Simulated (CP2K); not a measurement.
Crystal: HgS.

```xyz
6
Lattice="4.1450 0.0000 0.0000 -2.0725 3.5897 0.0000 0.0000 0.0000 9.4960" Properties=species:S:1:pos:R:3 pbc="T T T"
Hg    0.5807    1.0058    0.0000
Hg   -1.4918    2.5838    3.1653
Hg    2.9836    0.0000    6.3307
S     1.0593    1.8347    4.7480
S    -1.0132    1.7550    7.9133
S     2.0265    0.0000    1.5827
```

Measurements of this composition are mostly on another form, of space group No. 152.

Base run:

| Property | Result |
| --- | --- |
| Program | CP2K 2026.2 |
| Functional | TB-mBJ |
| Potentials or basis | POTENTIAL_UZH Hg GTH-PBE-q12, S GTH-PBE-q6; TZVP-MOLOPT-PBE-GTH basis |
| Density cutoff | 9184 eV |
| k mesh | 8 × 8 × 3 |
| Occupations | fermi-dirac, width 0.05 eV |
| Spin | no spin polarisation |

Its results: band gap on the k mesh 1.67 eV, indirect (least direct gap 1.83 eV).

Problem. The run is repeated on the same cell with these changes: functional from TB-mBJ to PBEsol; density cutoff from 9184 eV to 6123 eV; cutoff of the grids from 675 Ry to 450 Ry. What comes out?

Solution. Band gap on the k mesh 1.30 eV, indirect (least direct gap 1.34 eV).

Caveats: spin-orbit coupling is left out, which moves the levels of the heavy elements; the basis of atomic orbitals isn't converged, which shifts pressures, moduli and gaps; this is a model potential without an energy functional, so only levels have meaning (some runs).

Wall-clock times with 6 atoms in the input: PBEsol band structure, 40 s; TB-mBJ band structure, 90 s. They ran on 3 MPI ranks of Intel Xeon Platinum 8559C (Emerald Rapids). Launch command: `OMP_NUM_THREADS=1 mpirun -n 3 cp2k.psmp -i hgs_bands.inp -o hgs_bands.out`. This isn't a like-for-like benchmark. The hosts were shared with other jobs.
